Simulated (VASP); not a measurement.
# AlAs: relaxation by Newton steps on RPA forces

AlAs, P1 (no. 1), 2 atoms in the cell. PBE, RPA forces; PAW potentials As_GW, Al_GW (PBE set).

DAMP_NEWTON: 1.

## Input

INCAR:
```
SYSTEM = AlAs
ISMEAR = 0 ; SIGMA = 0.05
EDIFF = 1E-8 ; PREC = Accurate
LASPH = .True. ; LREAL = .False.
LCHARG = .False. ; ENCUT = 250
GGA = PE ; ALGO = RPAR
LRPAFORCE = .True. ; LFOCKSTD = .True.
NOMEGA = 8 ; ISIF = 0
PRECFOCK = Normal ; LWAVE = .False.
MAXMEM = 3500 ; DAMP_NEWTON = 1.0
```

KPOINTS:
```
k-points
0
Gamma
  2 2 2
```

POSCAR.step1:
```
AlAs
1.0
    0.0000000000      2.8304000000      2.8304000000
    2.8304000000      0.0000000000      2.8304000000
    2.8304000000      2.8304000000      0.0000000000
As Al
1 1
Direct
    0.7375060000      0.7559150000      0.7601920000
   -0.0211170000     -0.0037740000      0.0352900000
```

Commands (each step's output is kept before the next begins):
```
cat potpaw_PBE.64/As_GW/POTCAR potpaw_PBE.64/Al_GW/POTCAR > POTCAR
cp POSCAR.step1 POSCAR
mpirun -np 4 vasp_std > vasp.out
cp CONTCAR POSCAR
rm WAVECAR CHG
mpirun -np 4 vasp_std > vasp.out
cp CONTCAR POSCAR
rm WAVECAR CHG
mpirun -np 4 vasp_std > vasp.out
cp CONTCAR POSCAR
rm WAVECAR CHG
mpirun -np 4 vasp_std > vasp.out
```

## Result

Largest RPA force by step (eV/Å):

| Step | Force |
|---|---|
| 1 | 0.98 |
| 2 | 0.064 |
| 3 | 0.006 |
| 4 | 0.003 |

VASP 6.6.1 took 344 s on 4 cores (Intel Xeon Platinum 8259CL @ 2.50GHz (Skylake/Cascade Lake)), a shared host.
